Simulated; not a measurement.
# YbMg2Bi2

Computed with an electronic-structure code (plane waves, PAW, 500 eV cutoff): r²SCAN, scalar-relativistic, no spin polarisation, 8×8×4 k-mesh, Gaussian smearing of 0.05 eV; PAW files: the program's generated set soft_2.

```yaml
crystal:
  lattice:
    - [4.74109, 0.00000, 0.00000]
    - [-2.37055, 4.10591, 0.00000]
    - [0.00000, 0.00000, 7.62010]
  atoms:
    - { symbol: Yb, position: [0.00000, 0.00000, 0.00000] }
    - { symbol: Mg, position: [0.66667, 0.33333, 0.63021] }
    - { symbol: Mg, position: [0.33333, 0.66667, 0.36979] }
    - { symbol: Bi, position: [0.66667, 0.33333, 0.23923] }
    - { symbol: Bi, position: [0.33333, 0.66667, 0.76077] }
```

The chain of runs began from a measured cell (COD), expanded in volume.

The cell is relaxed to zero pressure at this level.

The cell has space group P-3m1 (read at 0.01 Å). In it the stress is 0.04, 0.04, 0.03, 0.00, 0.00, 0.00 GPa and the largest force component 0.001 eV/Å. Each change below starts from this cell, without further relaxation. Stress is in GPa, positive in compression, in the order xx, yy, zz, yz, xz, xy; energies are counted from the cell above.

One atom was moved along a Cartesian axis, and these forces appeared. Which atom, and about how far?
```tsv
atom	Fx (eV/Å)	Fy	Fz
Yb1	0.000	0.000	-0.770
Mg2	0.000	0.000	0.213
Mg3	0.000	0.000	0.240
Bi4	0.000	0.000	0.180
Bi5	0.000	0.000	0.137
```

Atom 1 (Yb) is moved by 0.20 Å along z; the energy changes by 76.9 meV per cell.

What stress follows from an engineering strain of -2 % in yy, atoms carried along?

0.55, 1.84, 0.45, -0.20, 0.00, 0.00 GPa; the energy changes by 16.8 meV per cell. The gap on the mesh goes from 0.06 eV (close to the smearing width) to zero (metallic).
| atom | Fx (eV/Å) | Fy | Fz |
| --- | --- | --- | --- |
| Yb1 | 0.000 | 0.000 | 0.000 |
| Mg2 | 0.000 | 0.082 | -0.030 |
| Mg3 | 0.000 | -0.082 | 0.030 |
| Bi4 | 0.000 | 0.053 | -0.008 |
| Bi5 | 0.000 | -0.053 | 0.008 |
The change of the stress over the strain gives a clamped-atom stiffness of about 90 GPa for this component, a secant value that lies under the elastic constant in tension and over it in compression, by several per cent for each per cent of strain.
In a harmonic crystal the energy would rise by V(½Cε² − σ₀ε), with σ₀ the stress of the unstrained cell, = 17.4 meV, which matches.

All atoms and the cell are disturbed at random:
```
CELL_PARAMETERS angstrom
4.76034 -0.00788 0.05526
-2.38699 4.15659 0.07626
0.08881 0.19280 7.55135
ATOMIC_POSITIONS crystal
Yb 0.00923 0.99424 0.00208
Mg 0.68339 0.35125 0.61172
Mg 0.31329 0.65126 0.37546
Bi 0.65958 0.32721 0.23427
Bi 0.33451 0.67604 0.77647
```
Give the energy change, the stress and the forces.

168.0 meV per cell; stress -0.21, -0.77, 0.50, -1.37, -0.72, 0.18 GPa. The gap on the mesh goes from 0.06 eV (close to the smearing width) to 0.03 eV (close to the smearing width).
```
atom  Fx (eV/Å)      Fy      Fz
 Yb1     -0.210   0.115  -0.089
 Mg2     -0.209  -0.144   0.766
 Mg3      0.218   0.164  -0.059
 Bi4     -0.004  -0.048   0.050
 Bi5      0.205  -0.087  -0.669
```

Scalar-relativistic only: spin–orbit splittings of the heavy atoms' levels are missing. Spin–orbit coupling shifts the heavy anion's p levels by more than this gap and may close it.

The restoring force on Yb shows that the structure resists a shift of the whole Yb sublattice along z. Yb sits on an inversion centre, so to first order the two Mg atoms would feel equal forces, as would the two Bi atoms. The split between 0.213 and 0.240 eV/Å on Mg, like that on Bi, is therefore anharmonic, with the larger force on the atom that Yb approaches, as expected from steepening short-range repulsion.

Under the yy strain, inversion keeps Yb force-free, while Mg and Bi are pushed off their sites. Letting them relax would lower the stiffness below the clamped value. The accompanying yz stress is the normal–shear coupling that trigonal symmetry allows.

In the random distortion the largest forces pull Mg2 and Bi5 together along z, which suggests a stretched polar Mg–Bi bond within the Zintl-type Mg–Bi layer. Since every displacement repeats from cell to cell, the results don't test stability against modes that enlarge the cell.

Timing: 4 timed runs behind this (r2SCAN single point; inputs of 5 atoms) took 6.4 to 20 s of wall time each, on 4 threads of AMD EPYC 9R45 (Zen 5). Launch command: `dft run input.yaml --threads 4 --pin off --max-ram 7168MiB --backend cpu --events-out ev --progress --plain --runs-dir out`. The hosts were shared, so the times are rough. The program was a development build.
